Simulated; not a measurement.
**A vibration from a frozen displacement in AlP**

These are results of an electronic-structure code, DFT PBE, scalar-relativistic, plane waves, PAW, not measurements. The runs took a 420 eV cutoff, a Γ-centred 12×12×4 mesh and Methfessel–Paxton smearing (0.1 eV). No spin polarisation. Energies are free energies at this smearing, counted from the undisturbed cell; pressure is positive in compression.

The starting cell (as given, not relaxed at this level; it stands at 1.6 GPa; this wurtzite form isn't the usual structure):

```xyz
4
Lattice="3.8635 0.0000 0.0000 -1.9317 3.3459 0.0000 0.0000 0.0000 6.3414" Properties=species:S:1:pos:R:3 pbc="T T T"
Al    0.0000    2.2306    0.0004
Al    1.9317    1.1153    3.1712
P     0.0000    2.2306    2.3776
P     1.9317    1.1153    5.5483
```

Every Al atom is moved by x along the Cartesian unit vector (-0.816, -0.471, -0.335); the cell and all other atoms stay fixed. The cell's volume is 81.97 Å³; the moved atoms weigh 53.963 u together and the others 61.948 u.

```
  x (Å)  ΔE (meV/cell) total force on the moved atoms along the move (eV/Å) pressure (GPa)
-0.5000        1955.25                                                6.8685          8.1396
-0.3750        1169.66                                                5.6577          5.4909
-0.2500         553.18                                                4.1508          3.4325
-0.1250         147.09                                                2.2817          2.0910
 0.0000           0.00                                               -0.0009          1.6215
 0.1250         166.56                                               -2.7467          2.2242
 0.2500         709.58                                               -6.0456          4.1562
 0.3750        1708.90                                              -10.0937          7.7339
 0.4375        2413.68                                              -12.5117         10.2564
 0.5000        3280.32                                              -15.2880         13.3391
```

Problem. What frequency belongs to this motion?

Solution. The force constant is k = −dF/dx = 20.114 eV/Å², from the parabola through x = -0.1250, 0 and 0.1250. In every cell the moved atoms swing against the rest, so the mass is μ = m₁m₂/(m₁ + m₂) = 28.840 u, and ν̃ = 521.5 cm⁻¹ × √(|k|/μ) = 435 cm⁻¹, at this cell's pressure of 1.6 GPa. The pattern needn't be a normal mode: ν̃² is then a weighted mean of the squared nonzero frequencies at the zone centre of this cell, taken without macroscopic field, so it lies between the lowest and the highest of them.

Problem. How far does the harmonic law reach?

Solution. At x = -0.500 Å, kx²/2 = 2514.23 meV against the computed 1955.25 meV (-22.2 %): the well softens in this direction at large amplitude.

Cost: 10 runs of about 4.5 core-minutes in all, on Intel Xeon Processor @ 2.50GHz (Skylake/Cascade Lake) (shared hosts).